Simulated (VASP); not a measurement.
Here is a VASP 6.6.1 calculation.

The input INCAR:

```
PREC = Accurate
ENCUT = 600
EDIFF = 1E-6
ISMEAR = -1
SIGMA = 0.05
LREAL = False
LASPH = True
NELM = 80
ALGO = Normal
ISIF = 2
LWAVE = False
LCHARG = False
LMAXMIX = 4
GGA = PE
```

File KPOINTS:

```
Automatic mesh
0
Gamma
  7 10 10
```

File POSCAR:

```
TiSi
1.0
    3.7989490000      0.0000000000      0.0000000000
    0.0000000000      1.8066970000      2.1394810000
    0.0000000000     -1.8066970000      2.1394810000
Ti Si
1 1
Direct
    0.0000000000      0.0448360000      0.0448360000
    0.5000000000      0.5566640000      0.5566640000
```

File KPOINTS_OPT:

```
path GXSRAZGYX1A1TY,ZT
20
line-mode
reciprocal
 0.0000000000  0.0000000000  0.0000000000  G
 0.0000000000  0.4282763720 -0.4282763720  X

 0.0000000000  0.4282763720 -0.4282763720  X
 0.0000000000  0.0000000000 -0.5000000000  S

 0.0000000000  0.0000000000 -0.5000000000  S
-0.5000000000  0.0000000000 -0.5000000000  R

-0.5000000000  0.0000000000 -0.5000000000  R
-0.5000000000  0.4282763720 -0.4282763720  A

-0.5000000000  0.4282763720 -0.4282763720  A
-0.5000000000  0.0000000000  0.0000000000  Z

-0.5000000000  0.0000000000  0.0000000000  Z
 0.0000000000  0.0000000000  0.0000000000  G

 0.0000000000  0.0000000000  0.0000000000  G
 0.0000000000 -0.5000000000 -0.5000000000  Y

 0.0000000000 -0.5000000000 -0.5000000000  Y
 0.0000000000 -0.4282763720 -0.5717236280  X1

 0.0000000000 -0.4282763720 -0.5717236280  X1
-0.5000000000 -0.4282763720 -0.5717236280  A1

-0.5000000000 -0.4282763720 -0.5717236280  A1
-0.5000000000 -0.5000000000 -0.5000000000  T

-0.5000000000 -0.5000000000 -0.5000000000  T
 0.0000000000 -0.5000000000 -0.5000000000  Y

-0.5000000000  0.0000000000  0.0000000000  Z
-0.5000000000 -0.5000000000 -0.5000000000  T
```

Potentials or basis: VASP PAW PBE potentials, release 64 (Ti_sv_GW, Si_GW).

Run with:

```sh
$ cat potpaw_PBE.64/Ti_sv_GW/POTCAR potpaw_PBE.64/Si_GW/POTCAR > POTCAR
$ mpirun -np 1 vasp_std > vasp.out
```

Task: Estimate the largest force.

Result: 0.045 eV/Å.

Task: What does it give for the pressure?

Result: -0.9 GPa.

Stress tensor (GPa, compression positive):
```
-0.16  0.00  0.00
 0.00 -0.52  0.00
 0.00  0.00 -1.91
```

The PBE band structure behind this (2 atoms in its input) needed 72 s on one MPI rank of Intel Xeon Platinum 8488C (Sapphire Rapids). The host was shared, so the time is rough.
